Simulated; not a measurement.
# ZnGeAs2 (I-42d): band structure with LDA

Aim: the band structure of ZnGeAs2 with LDA.

All numbers are computed with an electronic-structure code; they aren't measurements. Logs are shortened: lines on timing, memory, paths and dates and some standing lists are left out, and cuts for length are marked.

**The experiment to reproduce.**

A printed reference work, textbook reports, for a bulk crystal of ZnGeAs2 at 300 K: band gap 1.15 eV.

How close the calculation comes is told below.

**1. The structure**

It takes space group I-42d (No. 122, tetragonal). Conventional cell: a = 5.670 Å, b = 5.670 Å, c = 11.150 Å, α = 90.00°, β = 90.00°, γ = 90.00°. As (site symmetry 2) has 2 Ge at 2.40 Å and 2 Zn at 2.49 Å as nearest neighbours. Ge (site symmetry -4) is surrounded by 4 As at 2.40 Å. Zn (site symmetry -4) is surrounded by 4 As at 2.49 Å.

**2. Band structure, LDA**

input.yaml reads:

```yaml
crystal:
  lattice:
    - [-2.835, 2.835, 5.575]
    - [2.835, -2.835, 5.575]
    - [2.835, 2.835, -5.575]
  atoms:
    - { symbol: As, position: [0.139, 0.625, 0.014] }
    - { symbol: As, position: [0.875, 0.861, 0.486] }
    - { symbol: As, position: [0.611, 0.125, 0.986] }
    - { symbol: As, position: [0.375, 0.389, 0.514] }
    - { symbol: Ge, position: [0.25, 0.75, 0.5] }
    - { symbol: Ge, position: [0.5, 0.5, 0.0] }
    - { symbol: Zn, position: [0.75, 0.25, 0.5] }
    - { symbol: Zn, position: [0.0, 0.0, 0.0] }
hamiltonian:
  xc: lda
  pseudopotentials: { kind: paw }
kpoints:
  mp_grid: { grid: [7, 7, 7] }
  band_path:
    path:
      - [[0.0, 0.0, 0.0], [0.0, 0.0, 0.5], [-0.1292963864, 0.1292963864, 0.5], [-0.3146481932, 0.3146481932, 0.3146481932], [0.0, 0.0, 0.0], [0.5, 0.5, -0.5], [0.3146481932, 0.6853518068, -0.3146481932], [0.0, 0.5, 0.0], [0.25, 0.25, 0.25], [0.5, 0.5, -0.1292963864], [0.5, 0.5, -0.5]]
      - [[0.0, 0.0, 0.5], [0.25, 0.25, 0.25]]
    npoints: 10
scf:
  occupations: { method: fermi_dirac, width: 0.05 }
  n_extra_bands: 20
output:
  forces: true
  stress: true
  eigenvalues: true
  fatbands: true
  write_density: true
  write_potential: true
  elf: true
  volumetric_format: npy
```

Potentials or basis: built-in PAW.

Launch:

```
$ dft run input.yaml --threads 4 --pin off --max-ram 11264MiB --backend cpu --events-out ev --progress --plain --runs-dir out
```

The program printed:

```text
Warning: RAYON_NUM_THREADS=4 ignored (pool sized by the plan → 4); use --threads N
scf.n_extra_bands = 20 over 56 filled bands (N_el = 112.0): the run solves 76 bands
Engine: dft, aarch64-unknown-linux-gnu
Pseudopotentials: kind: paw
Pseudopotential: As, paw, valence charge 15, recommended cutoff 420 eV (normal), As.paw
Pseudopotential: Ge, paw, valence charge 14, recommended cutoff 420 eV (normal), Ge.paw
Pseudopotential: Zn, paw, valence charge 12, recommended cutoff 420 eV (normal), Zn.paw
Functional definition: SPW92
  exchange = slater_x
  correlation = pw_c
Crystal: 8 atoms, lattice volume = 179.230 Å³
Basis set: ecut = 420 eV, 3523 PW (Γ)
Bands: 76, of which v1, the nominal top of the filled ones, is band 56 counted from 1 (55 counted from 0)
Symmetry: 8 space group operations
Space group: I-42d (ITA 122), of the structure as read, at distance tolerance 5.6e-5 Å
k-points: 40 of 343 (time reversal used)
Non-local potential: As, projectors of the file, l = 0: 2, l = 1: 2, l = 2: 3, l = 3: 1
Non-local potential: Ge, projectors of the file, l = 0: 2, l = 1: 2, l = 2: 3, l = 3: 1
Non-local potential: Zn, projectors of the file, l = 0: 2, l = 1: 2, l = 2: 3, l = 3: 1
PAW form: soft (Blöchl's): semilocal exchange-correlation on the pseudo side does not see the compensation charge
PAW frozen core: As, regenerated for the run's functional, and the local potential with it (the file was generated under x = pbe(κ = 0.804, μ = 0.2195149727645171), c = pbe(β = 0.06672455060314922))
PAW frozen core: Ge, regenerated for the run's functional, and the local potential with it (the file was generated under x = pbe(κ = 0.804, μ = 0.2195149727645171), c = pbe(β = 0.06672455060314922))
PAW frozen core: Zn, regenerated for the run's functional, and the local potential with it (the file was generated under x = pbe(κ = 0.804, μ = 0.2195149727645171), c = pbe(β = 0.06672455060314922))
PAW one-centre angular grid: As, 590 points (default); XC on 64 Gauss nodes
PAW one-centre angular grid: Ge, 590 points (default); XC on 64 Gauss nodes
PAW one-centre angular grid: Zn, 590 points (default); XC on 64 Gauss nodes
Initial density: superposition of atomic densities (neutral atoms: chi_scale 0, normalization atom), corrected by the library's trained network
Initial wavefunctions: pseudopotential atomic-orbital guess
Functional: x = slater, c = lda
SCF iter   1: F=—  HF=-34019.510155 eV  |F-HF|=—  |Δ(HF+E_count)|=         —  Δρ=4.85e-3  dr2=2.08e-2  ethr=1.77e-3  ⟨swp⟩=6.0  Hψ=12095  notcnv=0  defer=61
preconditioner: auto → Kerker (q_TF=auto, 2.523 Å⁻¹)  [metal: Δε(μ)=0.107 eV  Ē_g=11.717 eV  σ=0.050 eV  W_gap=0.46  n_scr=44 (ndim 8)  ℏωp=20.0 eV  f_vac=0.079  D(μ)=0.07/eV (n_scr^D=0)]
SCF iter   2: F=—  HF=-34019.502505 eV  |F-HF|=—  |Δ(HF+E_count)|=   7.65e-3  Δρ=2.57e-3  dr2=7.46e-3  ethr=1.85e-5  ⟨swp⟩=3.0  Hψ=6113  notcnv=0  defer=245
SCF iter   3: F=—  HF=-34019.501713 eV  |F-HF|=—  |Δ(HF+E_count)|=   7.93e-4  Δρ=1.51e-3  dr2=2.09e-3  ethr=6.66e-6  ⟨swp⟩=2.0  Hψ=3388  notcnv=0  defer=245
preconditioner: auto → Resta (q_TF=auto, 2.523 Å⁻¹)  ε∞=3.9  [insulator: Δε(μ)=0.124 eV  Ē_g=11.732 eV  σ=0.050 eV  W_gap=0.53  n_scr=44 (ndim 8)  ℏωp=20.0 eV  f_vac=0.073  D(μ)=0.06/eV (n_scr^D=0)  ε∞_Penn≈3.9]
SCF iter   4: F=—  HF=-34019.500898 eV  |F-HF|=—  |Δ(HF+E_count)|=   8.14e-4  Δρ=3.04e-4  dr2=1.72e-4  ethr=1.87e-6  ⟨swp⟩=2.0  Hψ=3354  notcnv=0  defer=245
SCF iter   5: F=—  HF=-34019.500884 eV  |F-HF|=—  |Δ(HF+E_count)|=   1.37e-5  Δρ=9.32e-5  dr2=1.69e-5  ethr=1.54e-7  ⟨swp⟩=2.0  Hψ=3360  notcnv=0  defer=245
SCF iter   6: F=—  HF=-34019.500885 eV  |F-HF|=—  |Δ(HF+E_count)|=   5.32e-8  Δρ=2.10e-5  dr2=1.08e-6  ethr=1.51e-8  ⟨swp⟩=2.0  Hψ=4773  notcnv=0  defer=245
SCF iter   7: F=—  HF=-34019.500884 eV  |F-HF|=—  |Δ(HF+E_count)|=   5.77e-7  Δρ=8.32e-6  dr2=1.98e-7  ethr=9.67e-10  ⟨swp⟩=2.0  Hψ=4773  notcnv=0  defer=245
SCF iter   8: F=-34019.500884 eV  HF=-34019.500884 eV  |F-HF|=4.16e-8  |Δ(HF+E_count)|=   1.26e-8  Δρ=3.40e-6  dr2=2.46e-8  ethr=8.93e-11  ⟨swp⟩=12.9  Hψ=20717  notcnv=0
SCF 1 converged in 8 iterations: F = -34019.500884 eV  dr2 = 2.46e-8
NSCF: frozen V_eff on 112 k-points
SCF converged after 8 iterations
Free energy (F): -34019.500884 eV
Harris-Foulkes:  -34019.500884 eV  (|F-HF|=4.16e-8)
Internal energy: -34019.500305 eV  (E = F + TS)
E sigma→0 (E₀):  -34019.500594 eV
Entropy (-TS):   -0.000579 eV (-0.072 meV/atom)
Fermi energy:    8.103790 eV
--- Per-component energies (eV) ---
  E_band       = -1341.330355
  E_kinetic    = 902.837732
  E_local      = -16207.107668  (includes V_loc(G=0)·N_el)
  E_nonlocal   = -586.245771
  E_hartree    = 7812.842036
  E_xc         = -737.929192
  E_vxc        = -556.433306  (∫ρ·V_xc dr)
  E_paw        = -14408.511258  (= ΣΔE_a)
  E_vpaw       = -520.083175  (= ΣTr[D̂ρ^β])
  E_aug_tail   = -0.000074  (compensation charges beyond the density's cutoff)
  E_ewald      = -10810.617965
  E_core_change = 15.231855  (= ΣΔE_core)
  E_smearing   = -0.000579  (= −TS)
  E_closure    = -0.000000  (closes the sum)
  Σ components = -34019.500884   (vs F -34019.500884, Δ=0.00e0)
--- Forces (eV/Å), atoms counted from 1 ---
  atom   1  As     0.00000000    -0.88068592    -0.00000000
  atom   2  As     0.88068592     0.00000000    -0.00000000
  atom   3  As    -0.00000000     0.88068592     0.00000000
  atom   4  As    -0.88068592     0.00000000     0.00000000
  atom   5  Ge     0.00000000    -0.00000000     0.00000000
  atom   6  Ge     0.00000000    -0.00000000     0.00000000
  atom   7  Zn     0.00000000    -0.00000000    -0.00000000
  atom   8  Zn     0.00000000    -0.00000000     0.00000000
  max |Σ_I F_I| component: 1.80e-16 eV/Å
--- Stress (GPa, compression-positive) ---
       -1.507320       0.000000      -0.000000
        0.000000      -1.507320       0.000000
       -0.000000       0.000000      -1.701825
  P = ⅓ Tr σ = -1.5722 GPa (-15.722 kbar)
--- Band table (eV; the first three rows and the last of 40) ---
  k-point 0: bands = ["-27.5232", "-27.5225", "-27.5219", "-27.5219", "-27.5218", "-27.5214", "-27.5209", "-27.5209", "-27.4560", "-27.4553", "-27.4550", "-27.4550", "-27.4244", "-27.4239", "-27.4227", "-27.4227", "-27.4100", "-27.4099", "-27.4099", "-27.4098", "-17.0534", "-17.0534", "-17.0533", "-17.0478", "-17.0428", "-17.0428", "-17.0245", "-17.0227", "-17.0198", "-17.0173", "-5.4096", "-2.7902", "-2.7693", "-2.7693", "-1.4649", "0.9584", "0.9617", "0.9900", "0.9900", "1.0295", "1.0921", "1.0980", "1.1931", "1.1974", "1.2009", "1.2009", "3.1504", "3.8156", "3.8156", "4.0851", "4.4523", "5.6073", "5.6073", "7.9393", "7.9393", "8.0138", "8.1424", "9.2254", "9.5605", "10.9480", "10.9480", "11.2496", "12.3724", "12.6368", "12.7718", "12.7718", "13.8144", "13.8144", "13.8421", "14.5407", "15.8793", "17.8161", "17.9512", "17.9512", "18.2201", "18.5247"]
  k-point 1: bands = ["-27.5231", "-27.5224", "-27.5220", "-27.5220", "-27.5217", "-27.5214", "-27.5210", "-27.5210", "-27.4559", "-27.4553", "-27.4551", "-27.4551", "-27.4242", "-27.4238", "-27.4229", "-27.4228", "-27.4101", "-27.4100", "-27.4098", "-27.4098", "-17.0536", "-17.0533", "-17.0526", "-17.0477", "-17.0433", "-17.0432", "-17.0243", "-17.0228", "-17.0196", "-17.0174", "-5.2886", "-3.0581", "-2.8916", "-2.7964", "-1.1810", "0.7471", "0.9622", "0.9890", "1.0420", "1.0621", "1.0855", "1.0945", "1.1349", "1.2104", "1.2147", "1.3742", "3.0836", "3.8308", "3.8386", "4.4695", "4.4977", "5.5585", "5.7829", "6.3215", "7.4724", "7.8621", "9.3256", "9.4827", "10.5737", "10.8514", "11.0470", "11.7438", "12.0363", "12.2069", "12.5312", "12.9735", "13.8645", "14.0828", "15.0072", "15.3787", "16.4911", "16.5866", "16.8691", "16.8989", "17.1237", "17.2322"]
  k-point 2: bands = ["-27.5228", "-27.5224", "-27.5221", "-27.5220", "-27.5216", "-27.5214", "-27.5211", "-27.5211", "-27.4557", "-27.4552", "-27.4552", "-27.4552", "-27.4239", "-27.4236", "-27.4232", "-27.4231", "-27.4101", "-27.4101", "-27.4098", "-27.4097", "-17.0535", "-17.0532", "-17.0512", "-17.0474", "-17.0447", "-17.0441", "-17.0239", "-17.0228", "-17.0193", "-17.0177", "-4.9527", "-3.5498", "-3.1087", "-2.8751", "-0.6582", "0.5528", "0.9703", "0.9857", "1.0445", "1.0691", "1.0722", "1.0883", "1.1308", "1.1724", "1.2426", "1.3570", "2.7846", "3.6299", "4.2482", "4.7498", "5.1438", "5.1867", "6.1040", "6.3202", "6.6761", "7.6359", "9.6662", "9.7116", "10.4436", "11.1064", "11.7556", "11.7610", "12.1534", "12.2420", "13.2041", "13.3329", "13.9671", "13.9972", "15.2508", "15.4407", "15.7801", "15.8225", "16.0881", "16.3440", "16.7250", "17.0269"]
  k-point 39: bands = ["-27.5232", "-27.5232", "-27.5216", "-27.5216", "-27.5214", "-27.5214", "-27.5211", "-27.5211", "-27.4556", "-27.4556", "-27.4551", "-27.4551", "-27.4241", "-27.4241", "-27.4228", "-27.4228", "-27.4100", "-27.4099", "-27.4099", "-27.4098", "-17.0543", "-17.0541", "-17.0505", "-17.0503", "-17.0423", "-17.0419", "-17.0241", "-17.0240", "-17.0181", "-17.0180", "-4.5307", "-4.4842", "-2.9443", "-2.7942", "0.0625", "0.1858", "0.9959", "1.0050", "1.0211", "1.0467", "1.0852", "1.1177", "1.1189", "1.1508", "1.2265", "1.4160", "3.8350", "3.8386", "4.3990", "4.5640", "5.1872", "5.4489", "5.8496", "6.2914", "6.5267", "6.8609", "9.0890", "9.5329", "9.6455", "9.7285", "10.6289", "10.6955", "11.3203", "11.3300", "13.5901", "13.7005", "14.0875", "14.3129", "15.9296", "16.0316", "16.9181", "17.0228", "17.3428", "17.5091", "18.0630", "18.8201"]
```

Run time: 67 s. Hardware: 4 threads of Arm Neoverse V2, shared host; peak memory 1.3 GiB.

Results:

```
Free energy             : -34019.5009 eV
Pressure                : -1.6 GPa
Largest force           : 0.881 eV/Å
Band gap on the k mesh  : 0.13 eV, direct
Band gap along the path : 0.13 eV, direct
```

Forces in eV/Å, atoms in the order of the input:
```
As   0.000 -0.881  0.000
As   0.881  0.000  0.000
As   0.000  0.881  0.000
As  -0.881  0.000  0.000
Ge   0.000  0.000  0.000
Ge   0.000  0.000  0.000
Zn   0.000  0.000  0.000
Zn   0.000  0.000  0.000
```

Stress tensor (GPa, compression positive):
```
-1.51  0.00  0.00
 0.00 -1.51  0.00
 0.00  0.00 -1.70
```

Levels at the corners of the path, in eV from the valence-band top:
| point | band 52 | band 53 | band 54 | band 55 | band 56 | band 57 | band 58 | band 59 | band 60 | band 61 |
| --- | --- | --- | --- | --- | --- | --- | --- | --- | --- | --- |
| Γ | -2.41 | -2.41 | -0.07 | -0.07 | 0.00 | 0.13 | 1.21 | 1.55 | 2.93 | 2.93 |
| X | -1.87 | -1.16 | -1.16 | -0.72 | -0.72 | 0.66 | 0.66 | 2.58 | 2.58 | 3.92 |
| Y | -2.25 | -1.28 | -1.28 | -1.10 | -1.10 | 1.11 | 1.11 | 3.16 | 3.16 | 3.48 |
| S | -3.03 | -2.30 | -2.04 | -1.19 | -0.77 | 1.27 | 2.17 | 2.23 | 2.80 | 3.82 |
| Γ | -2.41 | -2.41 | -0.07 | -0.07 | 0.00 | 0.13 | 1.21 | 1.55 | 2.93 | 2.93 |
| Z | -2.61 | -1.94 | -1.94 | -1.23 | -1.23 | 1.19 | 1.19 | 1.34 | 1.34 | 2.28 |
| S1 | -3.03 | -2.30 | -2.04 | -1.19 | -0.77 | 1.27 | 2.17 | 2.23 | 2.80 | 3.82 |
| N | -2.83 | -2.41 | -1.82 | -1.55 | -0.92 | 2.02 | 2.23 | 2.64 | 3.48 | 3.92 |
| P | -2.49 | -1.13 | -1.13 | -1.08 | -1.08 | 1.50 | 1.50 | 2.17 | 2.17 | 3.91 |
| Y1 | -2.25 | -1.28 | -1.28 | -1.10 | -1.10 | 1.11 | 1.11 | 3.16 | 3.16 | 3.48 |
| Z | -2.61 | -1.94 | -1.94 | -1.23 | -1.23 | 1.19 | 1.19 | 1.34 | 1.34 | 2.28 |
| X | -1.87 | -1.16 | -1.16 | -0.72 | -0.72 | 0.66 | 0.66 | 2.58 | 2.58 | 3.92 |
| P | -2.49 | -1.13 | -1.13 | -1.08 | -1.08 | 1.50 | 1.50 | 2.17 | 2.17 | 3.91 |

Caveat: the PAW data sets come from PBE, with cores solved anew for the run's functional, which leaves a small shift of forces and pressure.

**3. Against experiment**

Step 2. Against the measured gap of ZnGeAs2, 1.15 eV (300 K; a printed reference work, textbook), the calculated 0.13 eV is off by -1.02 eV. So large a miss can be the level of theory's own, or it may mean another phase, state or a wrong row. Spin-orbit coupling on As, Ge is left out. The value is that of LDA, without temperature or zero-point motion. Semilocal functionals fall short of measured gaps as a rule.
